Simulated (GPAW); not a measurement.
Wanted: an ASE script for a GPAW 26.7.0 run.

| Item | Value |
| --- | --- |
| Task | equation of state |
| Functional | PBE |
| Potentials or basis | PAW data sets generated in the run's folder for this functional |
| Cutoff | 800 eV |
| Basis | pw |
| k mesh | 4 × 4 × 4 |
| Occupations | fermi-dirac, width 0.05 eV |
| Spin | no spin polarisation |
| Maxiter | 150 |
| Eos scales | [0.94, 0.96, 0.98, 1.0, 1.02, 1.04, 1.06] |

The structure of Sr3SnO lies in Sr3SnO.xyz:

```xyz
5
Lattice="5.1200000000 0.0000000000 0.0000000000 0.0000000000 5.1200000000 0.0000000000 0.0000000000 0.0000000000 5.1200000000" Properties=species:S:1:pos:R:3 pbc="T T T"
Sn     0.0000000000      0.0000000000      0.0000000000
Sr     2.5600000000      2.5600000000      0.0000000000
Sr     2.5600000000      0.0000000000      2.5600000000
Sr     0.0000000000      2.5600000000      2.5600000000
O      2.5600000000      2.5600000000      2.5600000000
```

These files were run (other wordings do the same):

run.py

```python
from ase.eos import EquationOfState
from ase.io import Trajectory, read
from ase.units import GPa
from gpaw import GPAW, PW, setup_paths

setup_paths.insert(0, '.')

atoms = read('Sr3SnO.xyz')

traj = Trajectory('eos.traj', 'w')
volumes, energies = [], []
for x in [0.94, 0.96, 0.98, 1.0, 1.02, 1.04, 1.06]:
    a = atoms.copy()
    a.set_cell(atoms.cell * x**(1 / 3), scale_atoms=True)
    calc = GPAW(mode=PW(800),
                xc='PBE',
                kpts={'size': (4, 4, 4), 'gamma': True},
                occupations={'name': 'fermi-dirac', 'width': 0.05},
                nbands=41,
                convergence={'density': 1e-05, 'energy': 1e-05},
                maxiter=150,
                txt=f'eos-{x:.2f}.txt')
    a.calc = calc
    energies.append(a.get_potential_energy(force_consistent=True))
    volumes.append(a.get_volume())
    p = -a.get_stress()[:3].mean() / GPa
    calc.write(f'eos-{x:.2f}.gpw')
    traj.write(a)
    print(f'{x:.2f} {volumes[-1]:10.4f} A^3 {energies[-1]:14.6f} eV {p:9.3f} GPa', flush=True)

v0, e0, B = EquationOfState(volumes, energies, eos='birchmurnaghan').fit()
print(f'V0 = {v0:.4f} A^3, E0 = {e0:.6f} eV, B0 = {B / GPa:.2f} GPa')
```

Potentials or basis: PAW data sets generated in the run's folder for this functional, pw.

Command:

```sh
$ gpaw-setup -f PBE O Sn Sr
$ OMP_NUM_THREADS=1 python run.py
```

It gave:

```json
{"Equilibrium volume": "27.81 Å³/atom", "Bulk modulus": "44 GPa", "Pressure derivative of the bulk modulus": "4.4"}
```

It took 5.6 min on 1 thread of Intel(R) Xeon(R) Platinum 8375C CPU @ 2.90GHz (Ice Lake), on a shared host, peak memory 0.56 GiB.
